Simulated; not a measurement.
# Sr3Zn3TeP2O14: O-17 NMR of the central transition

Cell: a Materials Project structure (computed, not necessarily an observed phase).

Space group P321 (No. 150); a = 8.4192, c = 5.2414 Å, γ = 120.00°.

| site | Wyckoff | site symmetry | x | y | z |
| --- | --- | --- | --- | --- | --- |
| Sr | 3e | .2. | 0.4298 | 0.4298 | 0.0000 |
| Zn | 3f | .2. | 0.7615 | 0.7615 | 0.5000 |
| Te | 1a | 32. | 0.0000 | 0.0000 | 0.0000 |
| P | 2d | 3.. | 0.3333 | 0.6667 | 0.4543 |
| O10 | 6g | 1 | 0.9077 | 0.7788 | 0.2095 |
| O16 | 2d | 3.. | 0.3333 | 0.6667 | 0.7486 |
| O18 | 6g | 1 | 0.5140 | 0.6886 | 0.3369 |

One atom of each set is listed.

Method: Kohn–Sham DFT, PBE, plane waves and PAW, scalar-relativistic, 420 eV cutoff, Γ-centred 4×4×5 k-points, Fermi–Dirac smearing 0.02 eV.

O-17 has I = 5/2 and Q = -25.58 mb (Pyykkö 2018); at 18.8 T its Larmor frequency is ν₀ = 108.6 MHz. Only the quadrupole interaction is simulated: positions count from each site's isotropic chemical shift, and J coupling is left out, as are shift anisotropy and dipolar coupling, which fast spinning averages.

Q: Simulate the second-order pattern (fast magic-angle spinning, Gaussian broadening 0.2 kHz) of site O18 (1 P at 1.56 Å, 1 Zn at 2.04 Å, angle 131°; also 2 Sr at 2.61–3.00 Å).

A: The calculation gives C_Q = -5.40 MHz and η = 0.30, so ν_Q = 0.810 MHz and the centre of gravity lies at -15.3 ppm (-1.66 kHz).

```json
{"offset (kHz)": "-4.278", "height": "0"}
{"offset (kHz)": "-4.142", "height": "2"}
{"offset (kHz)": "-4.006", "height": "7"}
{"offset (kHz)": "-3.869", "height": "8"}
{"offset (kHz)": "-3.733", "height": "9"}
{"offset (kHz)": "-3.597", "height": "9"}
{"offset (kHz)": "-3.460", "height": "9"}
{"offset (kHz)": "-3.324", "height": "9"}
{"offset (kHz)": "-3.188", "height": "10"}
{"offset (kHz)": "-3.051", "height": "12"}
{"offset (kHz)": "-2.915", "height": "26"}
{"offset (kHz)": "-2.779", "height": "41"}
{"offset (kHz)": "-2.642", "height": "49"}
{"offset (kHz)": "-2.506", "height": "62"}
{"offset (kHz)": "-2.370", "height": "87"}
{"offset (kHz)": "-2.233", "height": "90"}
{"offset (kHz)": "-2.097", "height": "73"}
{"offset (kHz)": "-1.961", "height": "66"}
{"offset (kHz)": "-1.825", "height": "63"}
{"offset (kHz)": "-1.688", "height": "62"}
{"offset (kHz)": "-1.552", "height": "63"}
{"offset (kHz)": "-1.416", "height": "66"}
{"offset (kHz)": "-1.279", "height": "71"}
{"offset (kHz)": "-1.143", "height": "83"}
{"offset (kHz)": "-1.007", "height": "100"}
{"offset (kHz)": "-0.870", "height": "93"}
{"offset (kHz)": "-0.734", "height": "74"}
{"offset (kHz)": "-0.598", "height": "64"}
{"offset (kHz)": "-0.461", "height": "57"}
{"offset (kHz)": "-0.325", "height": "36"}
{"offset (kHz)": "-0.189", "height": "8"}
{"offset (kHz)": "-0.052", "height": "0"}
```

At O18 V_zz points along the shorter of its two bonds, to P (within 5°).

Without spin–orbit coupling the gradients at and beside Te can be off by some per cent, at some sites by more.

Timing: the run behind this (23 atoms in its input) needed 90 s on one thread of Intel Xeon Platinum 8488C (Sapphire Rapids). Command: `dft run input.yaml --threads 1 --pin off --max-ram 2560MiB --backend cpu --events-out ev --progress --plain --runs-dir out`. The host was shared, so the time is rough. The program was a development build.
